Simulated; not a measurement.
# CsH (Fm-3m): a single-point run

Wanted: a converged single-point run for CsH (Fm-3m), and a check of what comes out. The structure is shown as the input types it.

Method: DFT PBE, scalar-relativistic, plane waves, PAW.

1 further run of the same task is left out (it didn't finish).

## (1) The starting structure

The structure is cubic, space group Fm-3m (No. 225). The conventional cell has a = 6.435 Å, b = 6.435 Å, c = 6.435 Å, α = 90.00°, β = 90.00°, γ = 90.00°. Cs (site symmetry m-3m) has 6 H at 3.22 Å as nearest neighbours. Around H (site symmetry m-3m) lie 6 Cs at 3.22 Å.

Coordinates:

```xyz
2
Lattice="0.0000 3.2176 3.2176 3.2176 0.0000 3.2176 3.2176 3.2176 0.0000" Properties=species:S:1:pos:R:3 pbc="T T T"
Cs    0.0000    0.0000    0.0000
H     3.2176    3.2176    3.2176
```

## (2) The calculation

File input.yaml:

```yaml
crystal:
  lattice:
    - [0.0, 3.217612347, 3.217612347]
    - [3.217612347, 0.0, 3.217612347]
    - [3.217612347, 3.217612347, 0.0]
  atoms:
    - { symbol: Cs, position: [0.0, 0.0, 0.0] }
    - { symbol: H, position: [0.5, 0.5, 0.5] }
basis:
  ecutwfc: 420
  ecutrho_ratio: 4
kpoints:
  mp_grid: { grid: [10, 10, 10] }
hamiltonian:
  xc: pbe
scf:
  occupations: { method: gaussian, width: 0.05 }
  max_iter: 100
output:
  forces: true
  stress: true
magnetization:
  spin_polarized: true
  initial_magnetization: 15
```

Started as:

```bash
$ dft run input.yaml --threads 2 --pin off --max-ram 2662MiB --backend cpu --events-out ev --progress --plain --runs-dir out
```

**Question.** How will this run end, and is anything wrong with its input?

The run converged and reported no error, with warnings (seeded moment not kept). Its log warns: «the starting moments were not kept: the SCF closed with an absolute magnetisation of 7.6e-7 μB, where they sum to 15 μB in size (2 sites) ...»

The suspect setting: magnetization.spin_polarized is true; magnetization.initial_magnetization is 15. What could go wrong: unrealistic starting moment. The run ends with a total moment of 0.00 μB. It still converged here, which does not make the setting sound.

The test: delete magnetization.spin_polarized and magnetization.initial_magnetization (the default then holds).

Of two timed runs behind this (inputs of 2 atoms), the shorter took 0.86 s of wall time and the longer 3.1 s, on 2 threads of Arm Neoverse V2. Of these: PBE single point, 0.86 s. The hosts were shared, so the times are rough. The program was a development build.
